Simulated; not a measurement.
## What a change of settings does to a run on LaRu2

The cell is COD entry 1523459, as deposited and not checked against the literature; nothing was relaxed.

First run: DFT, PBE, all-electron PAW with datasets made for the crystal, scalar-relativistic.

Command: `dft run input.yaml --threads 2 --pin off --max-ram 6144MiB --backend cpu --events-out ev --progress --plain --runs-dir out` The run took 77 s on 2 threads of Intel(R) Xeon(R) Platinum 8259CL CPU @ 2.50GHz (Skylake/Cascade Lake), on a shared host, peak memory 1.2 GiB.

```yaml
crystal:
  lattice:
    - [0.0, 3.855, 3.855]
    - [3.855, 0.0, 3.855]
    - [3.855, 3.855, 0.0]
  atoms:
    - { symbol: La, position: [0.5, 0.5, 0.5] }
    - { symbol: La, position: [0.75, 0.75, 0.75] }
    - { symbol: Ru, position: [0.125, 0.125, 0.125] }
    - { symbol: Ru, position: [0.625, 0.125, 0.125] }
    - { symbol: Ru, position: [0.125, 0.125, 0.625] }
    - { symbol: Ru, position: [0.125, 0.625, 0.125] }
kpoints:
  mp_grid: { grid: [7, 7, 7] }
  band_path:
    path:
      - [0.0, 0.0, 0.0]
      - [0.5, 0.0, 0.5]
      - [0.625, 0.25, 0.625]
      - [0.375, 0.375, 0.75]
      - [0.0, 0.0, 0.0]
      - [0.5, 0.5, 0.5]
      - [0.5, 0.25, 0.75]
      - [0.5, 0.0, 0.5]
    npoints: 8
scf:
  occupations: { method: fermi_dirac, width: 0.08 }
hamiltonian:
  xc: pbe
  pseudopotentials: { kind: all_electron, datasets: crystal }
output:
  forces: true
  stress: true
  eigenvalues: true
  efg: { contact_densities: true }
```

Result: converged; pressure 0.25 GPa; no gap on the k mesh; 12 SCF iterations.

Spin–orbit coupling is left out, though it moves levels of the heavy atoms by tenths of an eV or more.

The input is then changed:

```diff
@@ -25,5 +25,5 @@
     npoints: 8
 scf:
-  occupations: { method: fermi_dirac, width: 0.08 }
+  occupations: { method: methfessel_paxton, width: 0.05 }
 hamiltonian:
   xc: pbe
```

(1) Predict the outcome of the changed run.

Answers

(1) It converged; energy at zero smearing +0.6 meV/atom from the first run; pressure 0.06 GPa; no gap on the k mesh; 11 SCF iterations.
